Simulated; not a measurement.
# HfO2 (P2_1/c): further runs, part 2 of 2

Earlier steps stand in the parts before.

### 4 Band structure, PBEsol

The input, input.yaml:

```yaml
crystal:
  lattice:
    - [5.118, 0.0, 0.0]
    - [0.0, 5.1857, 0.0]
    - [-0.8586630598, 0.0, 5.2138671406]
  atoms:
    - { symbol: Hf, position: [0.2755, 0.4603, 0.708] }
    - { symbol: Hf, position: [0.7245, 0.9603, 0.792] }
    - { symbol: Hf, position: [0.7245, 0.5397, 0.292] }
    - { symbol: Hf, position: [0.2755, 0.0397, 0.208] }
    - { symbol: O, position: [0.0742, 0.1684, 0.8467] }
    - { symbol: O, position: [0.9258, 0.6684, 0.6533] }
    - { symbol: O, position: [0.9258, 0.8316, 0.1533] }
    - { symbol: O, position: [0.0742, 0.3316, 0.3467] }
    - { symbol: O, position: [0.4487, 0.7419, 0.9801] }
    - { symbol: O, position: [0.5513, 0.2419, 0.5199] }
    - { symbol: O, position: [0.5513, 0.2581, 0.0199] }
    - { symbol: O, position: [0.4487, 0.7581, 0.4801] }
hamiltonian:
  xc: pbesol
  pseudopotentials: { kind: paw }
kpoints:
  mp_grid: { grid: [4, 4, 4] }
  band_path:
    path:
      - [[0.0, 0.0, 0.0], [0.0, 0.0, 0.5], [-0.4327310173, 0.0, 0.5726006525], [-0.5, 0.0, 0.5], [-0.5, 0.5, 0.5], [-0.5672689827, 0.5, 0.4273993475], [-0.5, 0.5, 0.0], [-0.5, 0.0, 0.0], [-0.5672689827, 0.0, 0.4273993475]]
      - [[-0.4327310173, 0.5, 0.5726006525], [0.0, 0.5, 0.5], [0.0, 0.5, 0.0]]
      - [[0.0, 0.0, 0.5], [0.0, 0.5, 0.5]]
    npoints: 10
scf:
  occupations: { method: fermi_dirac, width: 0.05 }
  n_extra_bands: 30
output:
  forces: true
  stress: true
  eigenvalues: true
  fatbands: false
```

Potentials or basis: built-in PAW.

Command:

```
dft run input.yaml --threads 4 --pin off --max-ram 11264MiB --backend cpu --events-out ev --progress --plain --runs-dir out
```

Output:

```text
Warning: RAYON_NUM_THREADS=4 ignored (pool sized by the plan → 4); use --threads N
[... 81 lines left out ...]
  k-point 29: bands = ["-46.2633", "-46.2633", "-46.2572", "-46.2572", "-15.3806", "-15.3806", "-15.3460", "-15.3460", "-15.0084", "-15.0084", "-14.9495", "-14.9495", "-14.9448", "-14.9448", "-14.8818", "-14.8818", "-3.1458", "-3.1458", "-2.8085", "-2.8085", "-1.9319", "-1.9319", "-1.8710", "-1.8710", "3.8381", "3.8381", "3.8449", "3.8449", "3.8540", "3.8540", "3.8548", "3.8548", "3.8686", "3.8686", "3.8691", "3.8691", "3.8727", "3.8727", "3.8798", "3.8798", "3.8816", "3.8816", "3.8822", "3.8822", "3.8948", "3.8948", "3.9080", "3.9080", "3.9224", "3.9224", "3.9405", "3.9405", "9.3961", "9.3961", "9.6671", "9.6671", "10.0092", "10.0092", "10.3862", "10.3862", "11.1437", "11.1437", "11.2710", "11.2710", "11.6106", "11.6106", "11.7094", "11.7094", "12.4342", "12.4342", "12.7614", "12.7614", "12.9512", "12.9512", "13.2456", "13.2456", "18.5064", "18.5064", "19.2125", "19.2125", "19.6120", "19.6120", "20.0117", "20.0117", "20.9125", "20.9125", "21.0297", "21.0297", "22.2847", "22.2847", "23.1573", "23.1573", "23.8891", "23.8891", "24.3376", "24.3376", "25.0452", "25.0452", "25.3923", "25.3923", "26.3866", "26.3866", "26.7747", "26.7747", "30.0154", "30.0154"]
```

bands.tsv:

```text
[... 137 lines left out ...]
```

It took 30 s on 4 threads of Arm Neoverse V1, shared host; peak memory 1.1 GiB.

Results:

* Free energy: -66901.1144 eV
* Pressure: -1.6 GPa
* Largest force: 0.447 eV/Å
* Band gap on the k mesh: 4.05 eV, indirect (least direct gap 4.14 eV)
* Band gap along the path: 4.05 eV, indirect (least direct gap 4.12 eV)

Forces on the atoms (eV/Å):
```
Hf   0.197 -0.053  0.051
Hf  -0.197 -0.053 -0.051
Hf  -0.197  0.053 -0.051
Hf   0.197  0.053  0.051
O   -0.392 -0.193 -0.096
O    0.392 -0.193  0.096
O    0.392  0.193  0.096
O   -0.392  0.193 -0.096
O   -0.074  0.034 -0.076
O    0.074  0.034  0.076
O    0.074 -0.034  0.076
O   -0.074 -0.034 -0.076
```

Stress tensor (GPa, compression positive):
```
-1.64  0.00  0.03
 0.00 -2.23  0.00
 0.03  0.00 -0.97
```

Levels at the corners of the path, in eV from the valence-band top:
```
point  band 73  band 74  band 75  band 76  band 77  band 78  band 79  band 80
    Γ    -0.50    -0.48    -0.14     0.00     4.47     5.06     5.24     5.46
    Y    -0.79    -0.79    -0.47    -0.47     4.74     4.74     5.19     5.19
    H    -1.04    -0.73    -0.64    -0.35     4.28     4.49     5.41     5.53
    C    -0.94    -0.94    -0.50    -0.50     4.37     4.37     5.51     5.51
    E    -1.02    -1.02    -0.72    -0.72     4.54     4.54     5.25     5.25
   M1    -1.00    -1.00    -0.69    -0.69     4.56     4.56     5.28     5.28
    A    -0.86    -0.86    -0.57    -0.57     4.77     4.77     5.24     5.24
    X    -0.66    -0.54    -0.47    -0.10     4.05     5.11     5.21     5.23
   H1    -1.04    -0.73    -0.64    -0.35     4.28     4.49     5.41     5.53
    M    -1.00    -1.00    -0.69    -0.69     4.56     4.56     5.28     5.28
    D    -0.91    -0.91    -0.60    -0.60     4.93     4.93     5.08     5.08
    Z    -0.79    -0.79    -0.41    -0.41     5.04     5.04     5.54     5.54
    Y    -0.79    -0.79    -0.47    -0.47     4.74     4.74     5.19     5.19
    D    -0.91    -0.91    -0.60    -0.60     4.93     4.93     5.08     5.08
```

Caveat: the pressure holds a Pulay correction of +0.8 GPa for the finite cutoff; spin-orbit coupling is left out, which moves the levels of the heavy elements; the PAW data sets come from PBE, with cores solved anew for the run's functional, which leaves a small shift of forces and pressure.

### 5 The runs side by side

| level | gap on the mesh (eV) | pressure (GPa) | largest force (eV/Å) |
| --- | --- | --- | --- |
| LDA | 3.96 | -7.8 | 0.42 |
| PBE | 4.15 | 5.9 | 0.48 |
| PBEsol | 4.05 | -1.6 | 0.45 |

Alike in all rows: task band structure; potentials or basis built-in PAW; no spin polarisation; cell as given; k mesh 4 × 4 × 4; cutoff (eV) 420; smearing fermi-dirac 0.05 eV.

On the cell as given the gap runs from 3.96 eV (LDA) to 4.15 eV (PBE). The pressure there spans -7.8 GPa (LDA) to 5.9 GPa (PBE); a positive pressure means that this level wants a larger cell, a negative one a smaller.

Caveats: spin-orbit coupling is left out, which moves the levels of the heavy elements; the PAW data sets come from PBE, with cores solved anew for the run's functional, which leaves a small shift of forces and pressure (some runs).

Total energies depend on the potentials used, so only differences within one code and one set of settings carry meaning.

### 6 Comparison with measurements

Step 2. A measured gap of HfO2 is 5.54 eV (indirect; quoted in “Temperature dependence of self-trapped exciton luminescence in nanostructured hafnia powder”, 2021, arxiv:2112.02602); the calculated 3.96 eV misses it by -1.58 eV. Spin-orbit coupling on Hf is left out. The value is that of LDA, without temperature or zero-point motion. Semilocal functionals fall short of measured gaps as a rule.

Step 3. Against the measured gap of HfO2, 5.54 eV (indirect; quoted in “Temperature dependence of self-trapped exciton luminescence in nanostructured hafnia powder”, 2021, arxiv:2112.02602), the calculated 4.15 eV is off by -1.39 eV. Spin-orbit coupling on Hf is left out. The value is that of PBE, without temperature or zero-point motion. Semilocal functionals fall short of measured gaps as a rule.

Step 4. A measured gap of HfO2 is 5.54 eV (indirect; quoted in “Temperature dependence of self-trapped exciton luminescence in nanostructured hafnia powder”, 2021, arxiv:2112.02602); the calculated 4.05 eV misses it by -1.49 eV. Spin-orbit coupling on Hf is left out. The value is that of PBEsol, without temperature or zero-point motion. Semilocal functionals fall short of measured gaps as a rule.
